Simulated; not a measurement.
Runs of the program on CsI. The structure is cubic, space group Pm-3m (No. 221). The conventional cell has a = 4.567 Å, b = 4.567 Å, c = 4.567 Å, α = 90.00°, β = 90.00°, γ = 90.00°. Around Cs (site symmetry m-3m) lie 8 I at 3.95 Å. I (site symmetry m-3m) has 8 Cs at 3.95 Å as nearest neighbours.

```tsv
task	level	cell	k mesh	cutoff (eV)	smearing	points for each segment of the path	atoms under strain	mesh quality	gap on the mesh (eV)	pressure (GPa)
band structure	PBEsol0	as given	3 × 3 × 3	420	fermi-dirac 0.05 eV	4	-	coarse	(a)	-0.3
Born charges and dielectric tensor	LDA	as given	6 × 6 × 6	420	fixed	-	-	not flagged	3.53	-
relaxation of cell and atoms	revPBE+D3(BJ)	relaxed	6 × 6 × 6	420	fermi-dirac 0.05 eV	-	-	not flagged	4.02	0.0
band structure	r2SCAN	as given	6 × 6 × 6	500	fermi-dirac 0.05 eV	14	-	not flagged	(b)	0.4
elastic constants	LDA	as given	5 × 5 × 5	420	fixed	-	relaxed	not flagged	3.58	-1.4
```

Alike in all rows: potentials or basis built-in PAW; no spin polarisation.

Task: Fill in the values left out.

Result: (a) 5.53; (b) 4.62.

Caveats: some runs use coarse meshes; spin-orbit coupling is left out, which moves the levels of the heavy elements; the PAW data sets come from PBE, with cores solved anew for the run's functional, which leaves a small shift of forces and pressure; the k mesh misses the band edges, so the gap on the mesh is wider than the one along the path (some runs); the thresholds are loose for stress (some runs); the plane-wave basis is chosen anew once the cell has moved, so the energies of steps on either side of that aren't comparable (some runs); odd divisions of the mesh miss points on the zone boundary, where band edges often lie, so the gap on the mesh can be too wide (some runs).

A k mesh can miss the band edges, and the runs leave out spin-orbit coupling on Cs, I.

Runs at the PBE level aren't shown here.

Run times: 5 timed runs behind this (inputs of 2 atoms) needed 8.5 s to 3.8 min of wall time each (median 14 s), on 2 threads of Intel Xeon at 2.5 GHz (Skylake/Cascade Lake). Among them: revPBE+D3(BJ) cell relaxation, 8.5 s; LDA elastic-constant run, 11 s; r2SCAN band structure, 14 s; PBEsol0 band structure, 3.8 min. Launch command: `dft run input.yaml --threads 2 --pin off --max-ram 5632MiB --backend cpu --events-out ev --progress --plain --runs-dir out`. This isn't a like-for-like benchmark. The hosts were shared, and the program was a development build.
